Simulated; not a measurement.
ZnAg: changes ranked by their effect on the pressure

```
CELL_PARAMETERS angstrom
3.15600 0.00000 0.00000
0.00000 3.15600 0.00000
0.00000 0.00000 3.15600
ATOMIC_POSITIONS crystal
Zn 0.50000 0.50000 0.50000
Ag 0.00000 0.00000 0.00000
```

Atoms are numbered in the order listed.

The cell is COD entry 9008800, as deposited and not checked against the literature; nothing was relaxed.

These are results of DFT, PBE, all-electron LAPW, scalar-relativistic, not measurements.

The runs use a Γ-centred 10×10×10 k mesh, Fermi–Dirac smearing of 0.03 eV, basis error target 1 meV/atom, no spin polarisation.

In this reference run the pressure is 2.5 GPa (positive in compression). Each change below is made alone, on the same k mesh, with fractional coordinates held unless an atom is moved; x, y and z are the Cartesian axes.

Problem. Order the changes by the shift of the pressure, most negative first.
A. spin-orbit coupling on
B. functional r2scan
C. no relativity
D. volume scaled by 0.97
E. functional pbesol
F. volume scaled by 1.03

Solution. E (-6.4 GPa), B (-4.0 GPa), F (-2.9 GPa), A (-0.1 GPa), D (+3.5 GPa), C (+5.3 GPa).

Run times: 7 timed runs behind this (inputs of 2 atoms) took 7.3 s to 2.5 min of wall time each (median 15 s), on one thread (processor not recorded). The program was a development build.
